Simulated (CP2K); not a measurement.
The system is SiO2.

```
CELL_PARAMETERS angstrom
4.91656 0.00000 0.00000
-2.45828 4.25786 0.00000
0.00000 0.00000 5.43163
ATOMIC_POSITIONS crystal
Si 0.46880 0.00000 0.66667
Si 0.53120 0.53120 0.00000
Si 0.00000 0.46880 0.33333
O 0.73144 0.14454 0.45218
O 0.85546 0.58690 0.11885
O 0.41310 0.26856 0.78551
O 0.26856 0.41310 0.21449
O 0.58690 0.85546 0.88115
O 0.14454 0.73144 0.54782
```

The cell comes from a database or a generator and needn't be the stable form of this composition.

Base run:

| Item | Value |
| --- | --- |
| Program | CP2K 2026.2 |
| Functional | vdW-DF-cx |
| Potentials or basis | POTENTIAL_UZH Si GTH-PBE-q4, O GTH-PBE-q6; DZVP-MOLOPT-PBE-GTH basis |
| Density cutoff | 11565 eV |
| k mesh | 5 × 5 × 4 |
| Occupations | fermi-dirac, width 0.05 eV |
| Spin | no spin polarisation |

Its results: band gap on the k mesh 6.54 eV, indirect (least direct gap 6.85 eV); pressure 4.2 GPa; largest force 0.418 eV/Å.

After a change of settings the same cell gave: band gap on the k mesh 6.41 eV, indirect (least direct gap 6.73 eV); pressure 4.7 GPa; largest force 0.413 eV/Å. Which change was it?
A. functional from vdW-DF-cx to PBEsol
B. functional from vdW-DF-cx to optB88-vdW
C. functional from vdW-DF-cx to BLYP
D. functional from vdW-DF-cx to SCAN

A.

Caveats: the potentials were made for another functional, which shifts forces and pressure; an odd mesh through Γ misses points on the zone boundary, where band edges often lie; the basis of atomic orbitals isn't converged, which shifts pressures, moduli and gaps.

Time and hardware: 7 timed runs behind this (inputs of 9 atoms) took 1.7 to 4.8 min of wall time each (median 2 min), on one thread of Intel Xeon 6975P-C (Granite Rapids). Of these: PBEsol single point, 1.9 min; PBE single point, 1.9 min; vdW-DF-cx single point, 2 min; optB88-vdW single point, 2.1 min; BLYP single point, 2.2 min; SCAN single point, 4.8 min. Each time covers all that its run computed. The hosts were shared with other jobs, which can slow a run.
